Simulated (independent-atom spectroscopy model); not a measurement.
Simulated without chemical shifts from Dirac-Slater cross sections, dipole angular factors and TPP-2M paths; analyser transmission is flat. The TPP-2M gap parameter is set to 0, which shortens the paths if the solid is an insulator. At this photon energy non-dipole terms are ignored and TPP-2M is extrapolated. Listed are full shells bound by more than 14 eV, with kinetic energy above 150 eV and area above 1 % of the strongest (a doublet is listed only if both partners pass the cuts on binding and kinetic energy, and then whole if its stronger partner passes 1 %); Auger lines and the 2s levels of N, O and F are left out, and shallow levels are bands in real solids. Conditions: photon energy 5414.7 eV, 54.7° between source and analyser; density 5.896 g/cm³.

**Question.** Every element of the compound shows at least one peak. Which elements are present, and in what ratio?

```
binding energy (eV)  relative intensity
               57.2                 4.8
               74.2                 2.7
               83.9                 4.6
               87.6                 3.7
              107.2                 2.5
              335.1                26.2
              353.2                19.5
              546.3                26.3
              642.7                13.7
              685.4                18.9
              762.1                10.9
             1070.8                 9.9
             2206.0               100.0
             2291.0                72.4
             2743.0                67.9
             3148.0                29.4
             3425.0                18.3
```

In this model the signal per atom, relative to the largest, is 1.00 for the peak at 2206.0, 0.0472 for the peak at 685.4, 0.0986 for the peak at 1070.8.

**Answer.** NaAuF₄. Assignments: 57.2 Au 5p3/2, 74.2 Au 5p1/2, 83.9 Au 4f7/2, 87.6 Au 4f5/2, 107.2 Au 5s, 335.1 Au 4d5/2, 353.2 Au 4d3/2, 546.3 Au 4p3/2, 642.7 Au 4p1/2, 685.4 F 1s, 762.1 Au 4s, 1070.8 Na 1s, 2206.0 Au 3d5/2, 2291.0 Au 3d3/2, 2743.0 Au 3p3/2, 3148.0 Au 3p1/2, 3425.0 Au 3s. Intensity over signal per atom gives Au 100.0/1.00 ≈ 100, F 18.9/0.0472 ≈ 400, Na 9.9/0.0986 ≈ 100, in the ratio 1 : 4 : 1.
